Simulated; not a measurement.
# NbRh: relaxation of cell and atoms with revPBE

Crystal: NbRh.

```
Rh Nb
1.0
     2.84200    0.00000    0.00000
     0.00000    2.84200    0.00000
     0.00000    0.00000    3.80900
Rh Nb
1 1
Direct
  0.50000 0.50000 0.50000
  0.00000 0.00000 0.00000
```

```yaml
Program: an electronic-structure code
Task: relaxation of cell and atoms
Functional: revPBE
Potentials_or_basis: built-in PAW
Cutoff: "420 eV (not typed: the program's choice for these potentials)"
k_mesh: 9 × 9 × 7
Occupations: fermi-dirac, width 0.05 eV
Spin: no spin polarisation
```

```yaml
Relaxed_volume: 16.04 Å³/atom
Relaxed_cell: a = 2.869 Å, b = 2.869 Å, c = 3.897 Å, α = 90.00°, β = 90.00°, γ = 90.00°
Space_group_after_relaxing_to_0.05_Å: P4/mmm (No. 123)
Energy_gained_by_relaxing: 21.1 meV/atom
Ionic_steps: 4
Pressure_after_relaxing: 0.0 GPa
Band_gap_on_the_k_mesh: none (metal or under the smearing width)
```

The path:
```tsv
step	energy change (eV)	largest force (eV/Å)	volume (Å³)
1	0.0000	0.0000	30.77
2	-0.0415	0.0000	32.13
3	-0.0416	0.0000	32.08
4	-0.0422	0.0000	32.08
```

Final structure:
```
CELL_PARAMETERS angstrom
2.86889 0.00000 0.00000
0.00000 2.86889 0.00000
0.00000 0.00000 3.89736
ATOMIC_POSITIONS crystal
Rh 0.50000 0.50000 0.50000
Nb 0.00000 0.00000 0.00000
```

Levels at points of the mesh, in eV from the Fermi level:
```csv
k point,band 12,band 13,band 14,band 15,band 16,band 17,band 18,band 19
"(0.00, 0.00, 0.00)",-2.07,-2.07,-0.94,-0.58,1.09,3.96,3.96,4.14
```

Run time: 4.5 s on 2 threads of Arm Neoverse V2, on a shared host, peak memory 0.33 GiB.

Caveat: the plane-wave basis is chosen anew once the cell has moved, so the energies of steps on either side of that aren't comparable; the PAW data sets come from PBE, with cores solved anew for the run's functional, which leaves a small shift of forces and pressure. Zero-point motion and thermal expansion aren't in these numbers.
